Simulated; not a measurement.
## TiSi: axial (c/a) deformation path

Level of theory: DFT PBE, scalar-relativistic, plane waves, PAW. Cutoff 420 eV, Γ-centred 20×20×14 k-points, Gaussian smearing of 0.15 eV. No spin polarisation. Energies are free energies at this smearing, counted from the undisturbed cell; pressure is positive in compression.

Reference structure (as given, not relaxed at this level; it stands at 0.0 GPa, and it needn't be the usual structure):

```
Ti Si
1.0
     1.81618   -2.11762    0.00000
     1.81618    2.11762    0.00000
     0.00000    0.00000    3.80393
Ti Si
1 1
Cartesian
  1.8162 0.0000 0.0000
  0.0000 0.0000 1.9020
```

At fixed volume and fractional coordinates, lengths along (0.000, 0.000, 1.000) are scaled against those across it; ρ is that ratio over its starting value. The cell is metallic on the mesh throughout.

| ρ | ΔE (meV/atom) | pressure (GPa) |
| --- | --- | --- |
| 0.800 | 123.6 | 4.9 |
| 0.850 | 77.6 | 3.7 |
| 0.920 | 24.9 | 1.9 |
| 0.960 | 6.9 | 0.9 |
| 1.000 | 0.0 | 0.0 |
| 1.050 | 7.6 | -0.7 |
| 1.100 | ? | ? |
| 1.200 | ? | ? |
| 1.300 | 268.1 | 0.0 |

Problem. Give the withheld values.

Solution. ΔE (meV/atom) at ρ = 1.100: 30.5; pressure (GPa) at ρ = 1.100: -1.3; ΔE (meV/atom) at ρ = 1.200: 120.6; pressure (GPa) at ρ = 1.200: -1.4.

Cost: 9 runs of about 2.4 core-minutes in all, on Arm Neoverse V1 (shared hosts).